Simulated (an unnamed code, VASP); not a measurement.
## One calculation of Ag2O, two programs

The input INCAR:

```
  PREC = Accurate
  ENCUT = 520
  EDIFF = 1E-7
  ISMEAR = -1
  SIGMA = 0.05
  LREAL = False
  LASPH = True
  NELM = 100
  ALGO = Normal
  ISIF = 2
  LWAVE = False
  LCHARG = False
  GGA = PE
  NBANDS = 21
```

The input KPOINTS:

```
regular mesh
0
Gamma
  10 10 6
```

Contents of POSCAR:

```
Ag2O
1.0
    3.2154680117      0.0000000000      0.0000000000
   -1.6077340058      2.7846769832      0.0000000000
    0.0000000000      0.0000000000      4.9885470000
Ag O
2 1
Direct
    0.3333333333      0.6666666667      0.7126210000
    0.6666666667      0.3333333333      0.2873790000
    0.0000000000      0.0000000000      0.0000000000
```

Contents of input.yaml:

```yaml
crystal:
  lattice:
    - [3.2154680117, 0.0, 0.0]
    - [-1.6077340058, 2.7846769832, 0.0]
    - [0.0, 0.0, 4.988547]
  atoms:
    - { symbol: Ag, position: [0.3333333333, 0.6666666667, 0.712621] }
    - { symbol: Ag, position: [0.6666666667, 0.3333333333, 0.287379] }
    - { symbol: O, position: [0.0, 0.0, 0.0] }
hamiltonian:
  xc: pbe
  pseudopotentials: { kind: paw }
kpoints:
  mp_grid: { grid: [10, 10, 6] }
scf:
  occupations: { method: fermi_dirac, width: 0.05 }
output:
  forces: true
  stress: true
  eigenvalues: true
```

The cell comes from a database or a generator and needn't be the stable form of this composition.

Alike in both runs: task single point; functional PBE; k mesh 10 × 10 × 6; occupations fermi-dirac, width 0.05 eV; no spin polarisation.

|  | VASP | unnamed code |
| --- | --- | --- |
| version | VASP 6.6.1 | unnamed code |
| potentials or method | VASP PAW PBE potentials, release 64 (Ag, O) | unnamed-code PAW |
| plane-wave cutoff (eV) | 520 | 420 |
| valence electrons in the cell | 28 | 44 |

|  | VASP | unnamed code | unnamed code less VASP |
| --- | --- | --- | --- |
| gap on the k mesh at the Fermi level (eV) | none | none | - |
| pressure (GPa) | -1.3 | -1.1 | +0.17 |
| largest component of the traceless stress (GPa) | 0.12 | 0.06 | -0.059 |
| rms of the force components (eV/Å) | 0.014 | 0.020 | +0.0055 |

Atom by atom the forces differ by 0.005 eV/Å (rms over components). A gap of «none» marks a metal or a gap that the smearing closes. The two sets of potentials don't hold the same shells in valence.

Caveats: the pressure holds a Pulay correction of +0.3 GPa for the finite cutoff (unnamed code).

Time and hardware:

- unnamed code: 2 s of wall time on 2 threads of an Arm Neoverse V1, started by `dft run input.yaml --threads 2 --pin off --max-ram 5120MiB --backend cpu --events-out ev --progress --plain --runs-dir out`.

Each run was timed once on a shared host, so it is rough. A run may also have computed things that aren't shown. The unnamed code was a development build. These times show the scale of the cost.
